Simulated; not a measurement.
A 5-atom cell of CaCd₂P₂ started from a crystallographic database, relaxed with r2SCAN. It is trigonal, P-3m1 (No. 164); conventional cell a = 4.288 Å, c = 7.041 Å, 22.43 Å³ an atom. Around Ca lie 6 P at 3.00 Å; around Cd lie 4 P at 2.62–2.80 Å; around P lie 4 Cd at 2.62–2.80 Å and 3 Ca at 3.00 Å.

```cif
data_structure
_symmetry_space_group_name_H-M 'P-3m1'
_symmetry_Int_Tables_number 164
_cell_length_a 4.2883
_cell_length_b 4.2883
_cell_length_c 7.0413
_cell_angle_alpha 90.000
_cell_angle_beta 90.000
_cell_angle_gamma 120.000
_cell_volume 112.14
loop_
_atom_site_label
_atom_site_type_symbol
_atom_site_symmetry_multiplicity
_atom_site_Wyckoff_symbol
_atom_site_fract_x
_atom_site_fract_y
_atom_site_fract_z
_atom_site_occupancy
Ca1 Ca 1 a 0.00000 0.00000 0.00000 1
Cd1 Cd 2 d 0.33333 0.66667 0.63821 1
P1 P 2 d 0.33333 0.66667 0.24084 1
```

5 runs of the program on this cell differ in the functional (and in the settings that go with it). Levels are in eV from each run's valence top; v1 is the last filled band, c1 the first empty one.

Run A, mean stress +0.1 GPa (compression positive):
```tsv
point	v2	v1	c1	c2
Γ	0.00	0.00	1.60	1.85
M	-2.15	-1.38	1.92	3.31
K	-2.48	-2.18	3.31	3.87
```

Run B, mean stress -4.4 GPa (compression positive):
```tsv
point	v2	v1	c1	c2
Γ	0.00	0.00	0.67	0.95
M	-2.05	-1.31	1.11	2.43
K	-2.30	-1.96	2.54	2.76
```

Run C, mean stress 0.0 GPa (compression positive):
```tsv
point	v2	v1	c1	c2
Γ	0.00	0.00	1.34	1.48
M	-2.02	-1.31	1.56	2.94
K	-2.30	-2.01	3.00	3.29
```

Run D, mean stress +1.0 GPa (compression positive):
```tsv
point	v2	v1	c1	c2
Γ	0.00	0.00	0.87	1.12
M	-2.01	-1.28	1.26	2.56
K	-2.26	-1.94	2.67	2.90
```

Run E, mean stress 0.0 GPa (compression positive):
```tsv
point	v2	v1	c1	c2
Γ	0.00	0.00	2.22	2.48
M	-2.21	-1.43	2.56	3.97
K	-2.55	-2.24	3.96	4.55
```

Q: Match the runs to LDA, PBE, r2SCAN, HSE06, PBE0.

A: A is HSE06, B is LDA, C is r2SCAN, D is PBE, E is PBE0. In order of the gap: LDA 0.67, PBE 0.87, r2SCAN 1.34, HSE06 1.60, PBE0 2.22 eV.

No spin polarisation and no zero-point or thermal motion.

The runs are scalar-relativistic, without spin-orbit coupling.

The program warns that its thresholds are loose for a hybrid's stress.

The meshes of the hybrids are coarse, so their gaps aren't converged to the digits shown.

Wall times with 5 atoms in the input: LDA single point, 5.2 s on 2 threads; PBE band structure, 6.9 s on 2 threads; PBE relaxation, 7.9 s on 2 threads; r2SCAN single point, 13 s on 2 threads; r2SCAN relaxation, 20 s on 2 threads; PBE0 single point, 42 s on one NVIDIA H100 GPU, with 2 threads; HSE06 single point, 92 s on one NVIDIA H100 GPU, with 2 threads. They ran on 2 threads of AMD EPYC 7R13 (Zen 3), plus one NVIDIA H100 GPU for 2 of the runs. This isn't a like-for-like benchmark. The hosts were shared, so the times are rough. The program was a development build.
